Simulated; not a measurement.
ScCl: frozen-core PAW against all-electron methods

```
Sc Cl
1.0
     1.73650    1.00257    8.90333
    -1.73650    1.00257    8.90333
     0.00000   -2.00514    8.90333
Sc Cl
2 2
Direct
  0.21370 0.21370 0.21370
  0.78630 0.78630 0.78630
  0.39140 0.39140 0.39140
  0.60860 0.60860 0.60860
```

Atom numbers follow the list: Sc1, Sc2, Cl3, Cl4.

The cell is COD entry 4343683, as deposited and not checked against the literature; nothing was relaxed.

Levels of theory: DFT, PBEsol, PAW with the program's default frozen-core files, scalar-relativistic; DFT, PBEsol, all-electron LAPW, scalar-relativistic.

For PAW: a Γ-centred 10×10×10 k mesh, Fermi–Dirac smearing of 0.02 eV, cutoff 420 eV, no spin polarisation; the PAW files were made with PBE, and the program remakes their frozen cores for this functional. LAPW targets a basis error of 1 meV/atom. The runs share mesh, smearing and spin set-up. Plane-wave (PAW) pressures include the program's estimate of the Pulay term.

Stress and pressure are positive in compression.

Levels count from the Fermi level.

PAW results:

| quantity | PAW |
| --- | --- |
| pressure (GPa) | -1.67 |
| stress xx (GPa) | -1.62 |
| stress zz (GPa) | -1.78 |
| force on Sc1, z (eV/Å) | 0.423 |
| force on Cl3, z (eV/Å) | 0.421 |
| highest filled level at Γ (eV) | -2.130 |
| lowest empty level at Γ (eV) | 0.233 |
| highest filled level at H0 (eV) | -0.046 |
| lowest empty level at H0 (eV) | 2.060 |

(1) What does full-potential LAPW give for the same quantities?

Results:

(1) 
| quantity | LAPW |
| --- | --- |
| pressure (GPa) | -1.66 |
| stress xx (GPa) | -1.61 |
| stress zz (GPa) | -1.77 |
| force on Sc1, z (eV/Å) | 0.423 |
| force on Cl3, z (eV/Å) | 0.419 |
| highest filled level at Γ (eV) | -2.128 |
| lowest empty level at Γ (eV) | 0.233 |
| highest filled level at H0 (eV) | -0.046 |
| lowest empty level at H0 (eV) | 2.059 |

Time and hardware: of two timed runs behind this (inputs of 4 atoms), the shorter needed 67 s of wall time and the longer 2 min, on one thread of Intel Xeon Platinum 8259CL (Skylake/Cascade Lake). Launch command: `dft run input.yaml --threads 1 --pin off --max-ram 4096MiB --backend cpu --events-out ev --progress --plain --runs-dir out`. The hosts were shared with other jobs. The program was a development build.
